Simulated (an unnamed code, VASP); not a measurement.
InAs: VASP beside the unnamed code

Contents of INCAR:

```
PREC = Accurate ; ENCUT = 520
EDIFF = 1E-7 ; ISMEAR = 0
SIGMA = 0.012 ; LREAL = False
LASPH = True ; NELM = 60
ALGO = Normal ; ISIF = 2
LWAVE = False ; LCHARG = True
GGA = PE ; LELF = True
LVHAR = True ; NBANDS = 26
```

The input KPOINTS:

```
Automatic mesh
0
Gamma
  7 7 4
```

Contents of POSCAR:

```
InAs
1.0
    4.3113997005      0.0000000000      0.0000000000
   -2.1556998503      3.7337816665      0.0000000000
    0.0000000000      0.0000000000      7.0887855800
In As
2 2
Direct
    0.3333333333      0.6666666667      0.0005881400
    0.6666666667      0.3333333333      0.5005881400
    0.3333333333      0.6666666667      0.3749118600
    0.6666666667      0.3333333333      0.8749118600
```

Contents of input.yaml:

```yaml
crystal:
  lattice:
    - [4.3113997005, 0.0, 0.0]
    - [-2.1556998503, 3.7337816665, 0.0]
    - [0.0, 0.0, 7.08878558]
  atoms:
    - { symbol: In, position: [0.3333333333, 0.6666666667, 0.00058814] }
    - { symbol: In, position: [0.6666666667, 0.3333333333, 0.50058814] }
    - { symbol: As, position: [0.3333333333, 0.6666666667, 0.37491186] }
    - { symbol: As, position: [0.6666666667, 0.3333333333, 0.87491186] }
hamiltonian:
  xc: pbe
  pseudopotentials: { kind: paw }
kpoints:
  mp_grid: { grid: [7, 7, 4] }
scf:
  occupations: { method: gaussian, width: 0.012 }
output:
  forces: true
  stress: true
  eigenvalues: true
  write_density: true
  write_potential: true
  elf: true
  volumetric_format: npy
```

Measurements of this composition are mostly on another form, of space group No. 216.

Alike in both runs: task single point; functional PBE; k mesh 7 × 7 × 4; occupations gaussian, width 0.012 eV; no spin polarisation.

```csv
,VASP,unnamed code
version,VASP 6.6.1,unnamed code
potentials or method,"VASP PAW PBE potentials, release 64 (In_d, As)",unnamed-code PAW
plane-wave cutoff (eV),520,420
valence electrons in the cell,36,56
```

```csv
,VASP,unnamed code,unnamed code less VASP
gap on the k mesh at the Fermi level (eV),none,none,-
pressure (GPa),2.0,2.0,-0.06
rms of the force components (eV/Å),0.006,0.006,0.0000
```

Atom by atom the forces differ by 0.000 eV/Å (rms over components). A gap of «none» marks a metal or a gap that the smearing closes. The two sets of potentials don't hold the same shells in valence.

Caveats: this crystal is a semiconductor, whose small gap the functional closes, so the metal is an error of the method.

Time and hardware:

|  | VASP | unnamed code |
| --- | --- | --- |
| wall time | not given | 10 s |
| run on | 1 core | 2 threads |
| processor | AMD EPYC 9R45 (Zen 5) | Intel Xeon at 2.5 GHz (Skylake/Cascade Lake) |
| launch command | `mpirun -np 1 vasp_std > vasp.out` | `dft run input.yaml --threads 2 --pin off --max-ram 5632MiB --backend cpu --events-out ev --progress --plain --runs-dir out` |

Each time is that of a single run on a shared host, so it is rough. A run may also have computed things that aren't shown. The unnamed code was a development build.
